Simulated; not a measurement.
Input, command and steps of a relaxation.

```yaml
crystal:
  lattice:
    - [4.3177990778, 0.0, 0.0]
    - [-2.1588995389, 3.7393236898, 0.0]
    - [0.0, 0.0, 5.5702852284]
  atoms:
    - { symbol: Sn, position: [0.3333333333, 0.6666666667, 0.25] }
    - { symbol: Sn, position: [0.6666666667, 0.3333333333, 0.75] }
    - { symbol: Au, position: [0.0, 0.0, 0.0] }
    - { symbol: Au, position: [0.0, 0.0, 0.5] }
basis:
  ecutwfc: 420
kpoints:
  mp_grid: { grid: [12, 12, 8] }
hamiltonian:
  xc: pbe
scf:
  occupations: { method: gaussian, width: 0.1 }
output:
  forces: true
  stress: true
  eigenvalues: true
relax:
  adjacent_minimum: "off"
  f_tol: 0.01
  max_steps: 30
  cell: { stress_tol: 0.1, fix: [volume] }
```

```bash
dft run input.yaml --threads 1 --pin off --max-ram 2560MiB --backend cpu --events-out ev --progress --plain --runs-dir out
```

Method: DFT PBE, scalar-relativistic, plane waves, PAW.

The volume is held at 0.94 times that of the relaxed cell.

Of 3 frames 3 are shown, positions in Å and forces in eV/Å; the SCF threshold varies from step to step. Steps run on the plane waves of an earlier cell, with a Pulay correction in the pressure. The basis is chosen afresh for the last frame, the zero of the energies, and at times for earlier ones too; energy and pressure step there, also at an unchanged geometry.

```xyz
4
Lattice="4.3178 0.0000 0.0000 -2.1589 3.7393 0.0000 0.0000 0.0000 5.5703" Properties=species:S:1:pos:R:3:forces:R:3 pbc="T T T" step=1 free_energy_over_end_meV_per_atom=0.04 pressure_GPa=5.29
Sn    0.0000    2.4929    1.3926    0.0000    0.0000    0.0000
Sn    2.1589    1.2464    4.1777    0.0000    0.0000    0.0000
Au    0.0000    0.0000    0.0000    0.0000    0.0000    0.0000
Au    0.0000    0.0000    2.7851    0.0000    0.0000    0.0000
4
Lattice="4.3127 0.0000 0.0000 -2.1564 3.7349 0.0000 0.0000 0.0000 5.5835" Properties=species:S:1:pos:R:3:forces:R:3 pbc="T T T" step=2 free_energy_over_end_meV_per_atom=0.00 pressure_GPa=5.28
Sn    0.0000    2.4899    1.3959    0.0000    0.0000    0.0000
Sn    2.1564    1.2450    4.1876    0.0000    0.0000    0.0000
Au    0.0000    0.0000    0.0000    0.0000    0.0000    0.0000
Au    0.0000    0.0000    2.7917    0.0000    0.0000    0.0000
4
Lattice="4.3127 0.0000 0.0000 -2.1564 3.7349 0.0000 0.0000 0.0000 5.5835" Properties=species:S:1:pos:R:3:forces:R:3 pbc="T T T" step=3 free_energy_over_end_meV_per_atom=0.00 pressure_GPa=5.28
Sn    0.0000    2.4899    1.3959    0.0000    0.0000    0.0000
Sn    2.1564    1.2450    4.1876    0.0000    0.0000    0.0000
Au    0.0000    0.0000    0.0000    0.0000    0.0000    0.0000
Au    0.0000    0.0000    2.7917    0.0000    0.0000    0.0000
```

Time: 24 s on 1 thread of Intel(R) Xeon(R) 6975P-C (Granite Rapids), on a shared host, peak memory 0.6 GiB.

Spin–orbit coupling is left out, which can shift energies with elements as heavy as these.